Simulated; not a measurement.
Working through a Delta-SCF excitation of SnS, space group Cmcm

Program: an electronic-structure code through its Python package.

The cells in order, each with its output:

**Cell 1**
```python
import warnings

import dft as az
from pymatgen.core import Lattice, Structure
from pymatgen.io.ase import AseAtomsAdaptor
```

**Cell 2**
```python
warnings.simplefilter('ignore', az.DeckWarning)

pmg_structure = Structure(
    Lattice([[2.074, -5.74, 0.0], [2.074, 5.74, 0.0], [0.0, 0.0, 4.177]]),
    ['Sn', 'Sn', 'S', 'S'],
    [
        [0.88, 0.12, 0.25],
        [0.12, 0.88, 0.75],
        [0.651, 0.349, 0.25],
        [0.349, 0.651, 0.75],
    ],
)
xtal = az.Crystal.from_ase(AseAtomsAdaptor.get_atoms(pmg_structure))
```

**Cell 3**
```python
[site.symbol for site in xtal.resolved().sites]
```
Output:
```text
['Sn', 'Sn', 'S', 'S']
```

**Cell 4**
```python
ground = xtal.calculation()
ground = ground.functional('lda').basis(10 * az.Ha)
ground = ground.accuracy('medium').kpoints(1, 1, 1)
ground = ground.occupations('fermi_dirac', width=0.01).scf(extra_bands=6)
ground = ground.band_table()
excited = ground.excitation(hole_k=0, hole_band='v1', hole_track='overlap', particle_k=0, particle_band='c1', particle_track='overlap')
low, high = ground.run().report, excited.run().report
share = low['kweights'][0]
top = round(low['n_electrons'] / 2)
print('Kohn-Sham gap at the first k-point:', round(low['eigenvalues_ev'][0][top] - low['eigenvalues_ev'][0][top - 1], 3), 'eV')
print('energy difference per cell:', round(high['lagrangian_ev'] - low['lagrangian_ev'], 4), 'eV; weight of the point', round(share, 4))
print('per electron moved:', round((high['lagrangian_ev'] - low['lagrangian_ev']) / share, 3), 'eV')
```
Output:
```text
RunWarning: ΔSCF particle (k=0): cluster selection [20, 21, 22], counted from 0, overshoots the anchor rank 1 — it holds more bands than the level has, and the excitation is spread over them until it fits. The followed level could not be told apart from these bands; if that still stands when the run converges, tighten [...]
Kohn-Sham gap at the first k-point: 4.132 eV
energy difference per cell: 4.4216 eV; weight of the point 1.0
per electron moved: 4.422 eV
```

What to keep in mind:
- The settings weren't tested for convergence.
- The cutoff lies under the one recommended for these potentials.
- Semilocal gaps usually lie well under measured ones.
- The computed bands are complete only to about 3.9 eV above the Fermi level.
- Energy and stress may still move on a finer k-point mesh.
- Of the deposited cell: it was measured well above room temperature.
- This is a high-temperature or high-pressure form, not the ambient phase.
- The starting cell is as deposited in a crystallographic database; the results hold for this polymorph, which needn't be the stable one.
- Levels are Kohn-Sham eigenvalues on this mesh, without spin-orbit coupling.
- Warnings are shown shortened and without file and line.
- One k-point of a small cell stands for a dense array of excitations, so this isn't the optical gap of the solid.
- The script silences the warnings on its input, which a real study should read.
- Timing: 2 s on 1 thread of Arm Neoverse V1, on a shared host, peak memory 0.4 GiB.

(Lines on the test bed's own set-up are left out of the output.)
